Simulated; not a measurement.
**AlMo4S8 — ³³S nuclear quadrupole resonance**

Cell: a Materials Project structure (computed, not necessarily an observed phase), taken as it stands.

Space group R3m:H (No. 160); a = 6.9796, c = 16.8325 Å, γ = 120.00°.

| site | Wyckoff | site symmetry | x | y | z |
| --- | --- | --- | --- | --- | --- |
| Al | 3a | 3m | 0.0000 | 0.0000 | 0.9976 |
| Mo2 | 9b | .m | 0.7241 | 0.8620 | 0.4627 |
| Mo3 | 3a | 3m | 0.0000 | 0.0000 | 0.5951 |
| S6 | 3a | 3m | 0.0000 | 0.0000 | 0.3648 |
| S7 | 9b | .m | 0.8203 | 0.1797 | 0.5395 |
| S9 | 9b | .m | 0.1533 | 0.3066 | 0.7067 |
| S10 | 3a | 3m | 0.0000 | 0.0000 | 0.8616 |

One atom of each set is listed; the run and its k-mesh use a cell of 13 atoms with edges of 6.91, 6.91, 6.91 Å.

All values are calculated (DFT, r2SCAN, plane waves and PAW, scalar-relativistic, 500 eV cutoff, Γ-centred 6×6×6 k-points, Fermi–Dirac smearing 0.05 eV), not measured.

³³S: I = 3/2, Q = -69.40 mb (year-2017 value). Static lattice, zero field.

(1) Predict the zero-field ³³S lines of each site.

## Answers

(1) For I = 3/2 there is one line, ν = (|C_Q|/2)(1 + η²/3)^½.

```json
{"site": "S6", "atoms": "1", "V_zz (10²¹ V/m²)": "-3.46", "C_Q (MHz)": "5.81", "η": "0.00", "line frequencies (MHz)": "2.91"}
{"site": "S7", "atoms": "3", "V_zz (10²¹ V/m²)": "-4.65", "C_Q (MHz)": "7.81", "η": "0.03", "line frequencies (MHz)": "3.91"}
{"site": "S9", "atoms": "3", "V_zz (10²¹ V/m²)": "2.77", "C_Q (MHz)": "-4.66", "η": "0.08", "line frequencies (MHz)": "2.33"}
{"site": "S10", "atoms": "1", "V_zz (10²¹ V/m²)": "2.80", "C_Q (MHz)": "-4.69", "η": "0.00", "line frequencies (MHz)": "2.35"}
```

An axis of threefold or higher order runs through S6 and S10, so V_zz lies along it and η is zero. At S7 V_zz stands upright on the plane through its three neighbours (within 7°). At S9 V_zz points along its shortest bond, to Al (within 2°).

The largest force is 0.4 eV/Å, so the atoms aren't at the calculated equilibrium and relaxing them would move these values. The run finds no gap above 0.1 eV (a metal, or nearly one), so the gradients can move by 10 % or more with the k-mesh. Without spin–orbit coupling (the program notes it for Mo) the gradients can shift by some per cent, and by up to a factor of two, as the program warns.

The run took 2.6 min of wall time (2.6 min of CPU time) and 1.2 GiB at its peak, on 1 thread of Arm Neoverse V1 (aarch64; 8 cores open to the job, memory cap 2.5 GiB, no GPU), a shared host with a load of 0.4 a core.
